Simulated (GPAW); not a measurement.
Here is a GPAW 26.7.0 calculation.

run.py

```python
from ase.filters import FrechetCellFilter
from ase.io import read, write
from ase.optimize import BFGS
from ase.units import GPa
from gpaw import GPAW, PW, setup_paths

setup_paths.insert(0, '.')

atoms = read('BaTiO3.xyz')

calc = GPAW(mode=PW(800),
            xc='PBEsol',
            kpts={'size': (4, 4, 4), 'gamma': True},
            occupations={'name': 'fermi-dirac', 'width': 0.05},
            nbands=36,
            convergence={'density': 1e-05, 'forces': 0.0001},
            maxiter=150,
            txt='gpaw.txt')
atoms.calc = calc
opt = BFGS(FrechetCellFilter(atoms, scalar_pressure=30 * GPa), trajectory='relax.traj', logfile='-')
done = opt.run(fmax=0.02, steps=60)
calc.write('gs.gpw')
write('result.traj', atoms)
print('Converged:', done)
print('Cell:', atoms.cell.cellpar().round(4))
print('Volume:', round(atoms.get_volume(), 4))
print(atoms.get_scaled_positions().round(5))
```

BaTiO3.xyz

```xyz
5
Lattice="2.8273666084 1.6323808724 2.3183934932 -2.8273666084 1.6323808724 2.3183934932 0.0000000000 -3.2647617449 2.3183934932" Properties=species:S:1:pos:R:3 pbc="T T T"
Ba     0.0000000000      0.0000000000      0.0000000000
Ti     0.0000000000      0.0000000000      3.3697849424
O      1.3885197414     -0.8016622465      2.3988417474
O     -1.3885197414     -0.8016622465      2.3988417474
O      0.0000000000      1.6033244929      2.3988417474
```

Potentials or basis: PAW data sets generated in the run's folder for this functional, pw.

Run with:

```bash
$ gpaw-setup -f PBEsol Ba O Ti
$ OMP_NUM_THREADS=1 python run.py
```

(1) Predict the relaxed volume.

(2) Predict the space group after relaxing (to 0.05 Å).

(3) Estimate the relaxed cell.

(4) What does it give for the band gap on the k mesh?

## Answers

(1) 11.14 Å³/atom.

(2) Pm-3m (No. 221).

(3) a = 3.819 Å, b = 3.819 Å, c = 3.819 Å, α = 90.00°, β = 90.00°, γ = 90.00°.

(4) 1.93 eV, direct.

Caveat: the k mesh is coarse; the real-space grid changes only in steps as the cell moves; spin-orbit coupling is left out, which moves the levels of the heavy elements.

Timing: the PBEsol cell relaxation behind this (5 atoms in its input) needed 5.1 min (wall time) on one thread of Arm Neoverse V1. The host was shared with other jobs.
